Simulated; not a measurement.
# LaP: convergence with the k mesh

Aim: hold LaP and all else fixed and vary the k mesh, to see how far energy and properties move.

Method: DFT r²SCAN, with the methods named in each step.

**1. The structure to begin with**

It takes space group Fm-3m (No. 225, cubic). Conventional cell: a = 6.067 Å, b = 6.067 Å, c = 6.067 Å, α = 90.00°, β = 90.00°, γ = 90.00°. Around La (site symmetry m-3m) lie 6 P at 3.03 Å. P (site symmetry m-3m) has 6 La at 3.03 Å as nearest neighbours.

Coordinates:

```cif
data_structure
_symmetry_space_group_name_H-M 'P 1'
_symmetry_Int_Tables_number 1
_cell_length_a 4.2897
_cell_length_b 4.2897
_cell_length_c 4.2897
_cell_angle_alpha 60.000
_cell_angle_beta 60.000
_cell_angle_gamma 60.000
_cell_volume 55.82
loop_
_atom_site_label
_atom_site_type_symbol
_atom_site_fract_x
_atom_site_fract_y
_atom_site_fract_z
_atom_site_occupancy
La1 La 0.00000 0.00000 0.00000 1
P1 P 0.50000 0.50000 0.50000 1
```

The cell is one relaxed in the Materials Project, used as it stands.

Atoms are numbered in the order of the input: La1, P2.

**2. With k mesh [4, 4, 4]**

Input file input.yaml:

```yaml
crystal:
  lattice:
    - [0.0, 3.0332503348, 3.0332503348]
    - [3.0332503348, 0.0, 3.0332503348]
    - [3.0332503348, 3.0332503348, 0.0]
  atoms:
    - { symbol: La, position: [0.0, 0.0, 0.0] }
    - { symbol: P, position: [0.5, 0.5, 0.5] }
kpoints:
  mp_grid: { grid: [4, 4, 4] }
scf:
  occupations: { method: fermi_dirac, width: 0.05 }
hamiltonian:
  xc: r2scan
  pseudopotentials: { kind: all_electron, lapw: { basis_error: 0.001 } }
output:
  forces: true
  stress: true
  eigenvalues: true
```

Launch:

```
> dft run input.yaml --threads 1 --pin off --max-ram 2048MiB --backend cpu --events-out ev --progress --plain --runs-dir out
```

The program printed, shortened:

```text
LAPW: plane waves up to 6.273 Å⁻¹, error target 1.0e-3 eV per atom; small_component_spin mean_spin; P in spheres of 1.360 Å, 13 of its electrons in bands, Dirac shells []; La in spheres of 1.673 Å, 29 of its electrons in bands, Dirac shells []
[...]
Pseudopotentials: kind: all_electron
Pseudopotential: La, LAPW, valence charge 29, Koelling and Harmon's equation, gaussian nucleus
Pseudopotential: P, LAPW, valence charge 13, Koelling and Harmon's equation, gaussian nucleus
Functional definition: r2SCAN
[...]
Crystal: 2 atoms, lattice volume = 55.815 Å³
Basis set: ecut = 149.90245718893712 eV, 259 PW (Γ), exchange–correlation at level 3
Bands: 26, of which v1, the nominal top of the filled ones, is band 21 counted from 1 (20 counted from 0)
Symmetry: 48 space group operations
Space group: Fm-3m (ITA 225), of the structure as read, at distance tolerance 3.8e-5 Å
k-points: 8 of 64
[...]
SCF iter   1: F=—  HF=-240453.361630 eV  |F-HF|=—  |Δ(HF+E_count)|=         —  Δρ=3.42e-2  dr2=1.52e0  dr2_τ=1.43e-1  ethr=3.62e-3  ⟨swp⟩=2.0  Hψ=1355  notcnv=0
[...]
the basis was enlarged: its passes take 3.1 MiB over the memory plan, 1 of 1 planned eigensolver slots
[...]
SCF iter   7: F=-240453.248781 eV  HF=-240453.248781 eV  |F-HF|=4.62e-8  |Δ(HF+E_count)|=   5.11e-6  Δρ=3.90e-6  dr2=9.14e-9  dr2_τ=1.13e-9  ethr=2.12e-8  ⟨swp⟩=2.4  Hψ=684  notcnv=0
[...]
SCF converged after 7 iterations
Free energy (F): -240453.248781 eV
[...]
E sigma→0 (E₀):  -240453.245798 eV
Entropy (-TS):   -0.005967 eV (-2.984 meV/atom)
Fermi energy:    11.194701 eV
[...]
--- Forces (eV/Å), atoms counted from 1 ---
  atom   1  La    -0.00000000     0.00000000     0.00000000
  atom   2  P      0.00000000    -0.00000000     0.00000000
[...]
--- Stress (GPa, compression-positive) ---
        0.514361      -0.000000       0.000000
       -0.000000       0.514361      -0.000000
        0.000000      -0.000000       0.514361
  P = ⅓ Tr σ = 0.5144 GPa (5.144 kbar)
--- Band table (eV; the first three rows and the last of 8) ---
  k-point 0: bands = ["-253.2168", "-185.3541", "-185.3541", "-185.3541", "-159.5537", "-108.0361", "-108.0361", "-108.0361", "-86.9596", "-86.9596", "-86.9596", "-86.9367", "-86.9367", "-21.8237", "-4.9215", "-4.9215", "-4.9215", "1.5418", "11.1510", "11.1510", "11.1510", "13.1078", [...]
[...]
```

Wall time 3.9 s (1 thread of Arm Neoverse V1, shared host); peak memory 0.27 GiB.

This run gives: pressure 0.51 GPa.

**3. With k mesh [4, 4, 4], PAW files**

input.yaml, as its differences from that of step 2:

```diff
@@ -14,3 +14,3 @@
   xc: r2scan
-  pseudopotentials: { kind: all_electron, lapw: { basis_error: 0.001 } }
+  pseudopotentials: { kind: paw }
 output:
@@ -19 +19,2 @@
   eigenvalues: true
+  efg: { contact_densities: true }
```

Launch:

```
> dft run input.yaml --threads 1 --pin off --max-ram 2048MiB --backend cpu --events-out ev --progress --plain --runs-dir out
```

The program printed, shortened:

```text
La: output.efg is read without spin–orbit coupling, which moves field gradients at and beside such atoms by some per cent and up to a factor of two; PAW files take it under magnetization.noncollinear and magnetization.spin_orbit
[...]
Pseudopotentials: kind: paw
Pseudopotential: La, paw, valence charge 11, recommended cutoff 500 eV (meta_gga)
Pseudopotential: P, paw, valence charge 5, recommended cutoff 500 eV (meta_gga)
Functional definition: r2SCAN
[...]
Crystal: 2 atoms, lattice volume = 55.815 Å³
Basis set: ecut = 500 eV, 1411 PW (Γ), exchange–correlation on 128×128×128 points (64 copies of the dense FFT grid, shifted against one another)
Bands: 12, of which v1, the nominal top of the filled ones, is band 8 counted from 1 (7 counted from 0)
Symmetry: 48 space group operations
Space group: Fm-3m (ITA 225), of the structure as read, at distance tolerance 3.8e-5 Å
k-points: 8 of 64
[...]
Fermi energy:    8.837677 eV
[...]
--- Forces (eV/Å), atoms counted from 1 ---
  atom   1  La    -0.00000000     0.00000000     0.00000000
  atom   2  P      0.00000000    -0.00000000    -0.00000000
[...]
--- Stress (GPa, compression-positive) ---
        0.506615       0.000000       0.000000
        0.000000       0.506615       0.000000
        0.000000       0.000000       0.506615
  P = ⅓ Tr σ = 0.5066 GPa (5.066 kbar)
--- PAW observables at the nuclei: V_zz in 10²¹ V/m², potentials from the cell's mean, atoms counted from 1 ---
  atom   1  La V_zz =    -0.000000   η = 0.0000   by run symmetry: forbidden
            electrostatic potential = -9873.309344 V   contact ρ = 2245799.247311 e/Å³
  atom   2  P  V_zz =    +0.000000   η = 0.0000   by run symmetry: forbidden
            electrostatic potential = -1498.329501 V   contact ρ = 15994.310025 e/Å³
--- Band table (eV; the first three rows and the last of 8) ---
  k-point 0: bands = ["-24.1841", "-7.2796", "-7.2796", "-7.2796", "-0.8125", "8.7926", "8.7926", "8.7926", "10.7529", "10.7529", "10.7529", "11.5433"]
[...]
```

Run time: 4.8 s. Hardware: 1 thread of Arm Neoverse V1, shared host; peak memory 0.46 GiB.

Read from it: pressure 0.51 GPa.

**4. With k mesh [6, 6, 6]**

input.yaml, as its differences from that of step 3:

```diff
@@ -9,3 +9,3 @@
 kpoints:
-  mp_grid: { grid: [4, 4, 4] }
+  mp_grid: { grid: [6, 6, 6] }
 scf:
@@ -14,3 +14,3 @@
   xc: r2scan
-  pseudopotentials: { kind: paw }
+  pseudopotentials: { kind: all_electron, lapw: { basis_error: 0.001 } }
 output:
@@ -19,2 +19 @@
   eigenvalues: true
-  efg: { contact_densities: true }
```

Launch:

```
> dft run input.yaml --threads 1 --pin off --max-ram 2048MiB --backend cpu --events-out ev --progress --plain --runs-dir out
```

The program printed, shortened:

```text
LAPW: plane waves up to 6.273 Å⁻¹, error target 1.0e-3 eV per atom; small_component_spin mean_spin; P in spheres of 1.360 Å, 13 of its electrons in bands, Dirac shells []; La in spheres of 1.673 Å, 29 of its electrons in bands, Dirac shells []
[...]
Pseudopotentials: kind: all_electron
Pseudopotential: La, LAPW, valence charge 29, Koelling and Harmon's equation, gaussian nucleus
Pseudopotential: P, LAPW, valence charge 13, Koelling and Harmon's equation, gaussian nucleus
Functional definition: r2SCAN
[...]
Crystal: 2 atoms, lattice volume = 55.815 Å³
Basis set: ecut = 149.90245718893712 eV, 259 PW (Γ), exchange–correlation at level 3
Bands: 26, of which v1, the nominal top of the filled ones, is band 21 counted from 1 (20 counted from 0)
Symmetry: 48 space group operations
Space group: Fm-3m (ITA 225), of the structure as read, at distance tolerance 3.8e-5 Å
k-points: 16 of 216
[...]
the basis was enlarged: its passes take 3.1 MiB over the memory plan, 1 of 1 planned eigensolver slots
[...]
SCF iter   7: F=-240453.286882 eV  HF=-240453.286882 eV  |F-HF|=8.36e-8  |Δ(HF+E_count)|=   5.56e-6  Δρ=4.43e-6  dr2=1.40e-8  dr2_τ=2.44e-8  ethr=9.85e-9  ⟨swp⟩=2.1  Hψ=1364  notcnv=0
[...]
SCF converged after 7 iterations
Free energy (F): -240453.286882 eV
[...]
E sigma→0 (E₀):  -240453.285983 eV
Entropy (-TS):   -0.001798 eV (-0.899 meV/atom)
Fermi energy:    11.188690 eV
[...]
--- Forces (eV/Å), atoms counted from 1 ---
  atom   1  La    -0.00000000     0.00000000    -0.00000000
  atom   2  P      0.00000000    -0.00000000    -0.00000000
[...]
--- Stress (GPa, compression-positive) ---
        0.277958      -0.000000       0.000000
       -0.000000       0.277958      -0.000000
        0.000000      -0.000000       0.277958
  P = ⅓ Tr σ = 0.2780 GPa (2.780 kbar)
--- Band table (eV; the first three rows and the last of 16) ---
[... band rows left out ...]
[...]
```

Wall time 5.3 s (1 thread of Arm Neoverse V1, shared host); peak memory 0.29 GiB.

Read from it: pressure 0.28 GPa.

**5. With k mesh [6, 6, 6], PAW files**

input.yaml, as its differences from that of step 4:

```diff
@@ -14,3 +14,3 @@
   xc: r2scan
-  pseudopotentials: { kind: all_electron, lapw: { basis_error: 0.001 } }
+  pseudopotentials: { kind: paw }
 output:
@@ -19 +19,2 @@
   eigenvalues: true
+  efg: { contact_densities: true }
```

Launch:

```
> dft run input.yaml --threads 1 --pin off --max-ram 2048MiB --backend cpu --events-out ev --progress --plain --runs-dir out
```

The program printed, shortened:

```text
La: output.efg is read without spin–orbit coupling, which moves field gradients at and beside such atoms by some per cent and up to a factor of two; PAW files take it under magnetization.noncollinear and magnetization.spin_orbit
[...]
Pseudopotentials: kind: paw
Pseudopotential: La, paw, valence charge 11, recommended cutoff 500 eV (meta_gga)
Pseudopotential: P, paw, valence charge 5, recommended cutoff 500 eV (meta_gga)
Functional definition: r2SCAN
[...]
Crystal: 2 atoms, lattice volume = 55.815 Å³
Basis set: ecut = 500 eV, 1411 PW (Γ), exchange–correlation on 128×128×128 points (64 copies of the dense FFT grid, shifted against one another)
Bands: 12, of which v1, the nominal top of the filled ones, is band 8 counted from 1 (7 counted from 0)
Symmetry: 48 space group operations
Space group: Fm-3m (ITA 225), of the structure as read, at distance tolerance 3.8e-5 Å
k-points: 16 of 216
[...]
Fermi energy:    8.831526 eV
[...]
--- Forces (eV/Å), atoms counted from 1 ---
  atom   1  La    -0.00000000     0.00000000     0.00000000
  atom   2  P      0.00000000    -0.00000000    -0.00000000
[...]
--- Stress (GPa, compression-positive) ---
        0.267167       0.000000      -0.000000
       -0.000000       0.267167       0.000000
       -0.000000      -0.000000       0.267167
  P = ⅓ Tr σ = 0.2672 GPa (2.672 kbar)
--- PAW observables at the nuclei: V_zz in 10²¹ V/m², potentials from the cell's mean, atoms counted from 1 ---
  atom   1  La V_zz =    -0.000000   η = 0.0000   by run symmetry: forbidden
            electrostatic potential = -9873.273739 V   contact ρ = 2245800.065751 e/Å³
  atom   2  P  V_zz =    +0.000000   η = 0.0000   by run symmetry: forbidden
            electrostatic potential = -1498.292447 V   contact ρ = 15994.438056 e/Å³
--- Band table (eV; the first three rows and the last of 16) ---
  k-point 0: bands = ["-24.1922", "-7.2852", "-7.2852", "-7.2852", "-0.8256", "8.7808", "8.7808", "8.7808", "10.7512", "10.7512", "10.7512", "11.5395"]
[...]
```

Wall time 5.5 s (1 thread of Arm Neoverse V1, shared host); peak memory 0.48 GiB.

Result: pressure 0.27 GPa.

(Part 1 of 2 ends here.)
